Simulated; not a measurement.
**SnCl4: field gradients at two levels of theory**

Cell: a computed structure from the Materials Project (it need not be an observed phase), ions relaxed with PBE at fixed cell.

```cif
data_SnCl4
_symmetry_space_group_name_H-M 'P2_1/c'
_symmetry_Int_Tables_number 14
_cell_length_a 9.9677
_cell_length_b 6.7874
_cell_length_c 10.0888
_cell_angle_alpha 90.000
_cell_angle_beta 102.991
_cell_angle_gamma 90.000
loop_
_atom_site_label
_atom_site_type_symbol
_atom_site_symmetry_multiplicity
_atom_site_Wyckoff_symbol
_atom_site_fract_x
_atom_site_fract_y
_atom_site_fract_z
Sn Sn 4 e 0.2521 0.9223 0.1313
Cl5 Cl 4 e 0.3083 0.0838 0.9491
Cl9 Cl 4 e 0.4396 0.5744 0.8149
Cl13 Cl 4 e 0.1881 0.8992 0.5716
Cl17 Cl 4 e 0.0704 0.4157 0.6927
```

One atom of each set is listed.

First run. Method: Kohn–Sham DFT, PBE, plane waves and PAW, scalar-relativistic, 420 eV cutoff, Γ-centred 3×4×3 k-points, Fermi–Dirac smearing 0.02 eV.

```csv
site,V_zz (10²¹ V/m²),η
Sn,0.61,0.74
Cl5,26.0,0.02
Cl9,25.9,0.01
Cl13,26.0,0.01
Cl17,25.5,0.02
```

Second run. The same atoms and settings, except that the functional is r2SCAN and the cutoff is 500 eV.

Q: Given the first result, estimate the second.

A: 

| site | V_zz | η | change of V_zz |
| --- | --- | --- | --- |
| Sn | 0.62 | 0.75 | +0.01 |
| Cl5 | 25.1 | 0.03 | -0.93 |
| Cl9 | 24.9 | 0.01 | -0.96 |
| Cl13 | 25.1 | 0.01 | -0.91 |
| Cl17 | 24.6 | 0.02 | -0.93 |

The largest change of V_zz is on Cl9, from 25.9 to 24.9. In per cent, |V_zz| changes by +2 on Sn, -4 to -3 on Cl (all sites that start above 0.5). Isomer shifts (Sn against SnO₂, from the density at the nucleus and a line fitted to measured compounds for each functional; the lines scatter by about 0.1 mm/s, so smaller changes between functionals mean little): Sn 0.91 → 0.90 mm/s.

Without spin–orbit coupling (the program notes it for Sn) the gradients can shift by some per cent, and by up to a factor of two, as the program warns.
For the second run: The largest force is 0.3 eV/Å, so the atoms aren't at the calculated equilibrium and relaxing them would move these values. With these PAW files V_zz is typically within 2 to 3 % of all-electron values, but misses above 10 % occur on Sn.

Timing: of two timed runs behind this (inputs of 20 atoms), the shorter took 3.4 min of wall time and the longer 5.6 min, on one thread of Arm Neoverse V1. Launch command: `dft run input.yaml --threads 1 --pin off --max-ram 3072MiB --backend cpu --events-out ev --progress --plain --runs-dir out`. The hosts were shared, and the program was a development build.
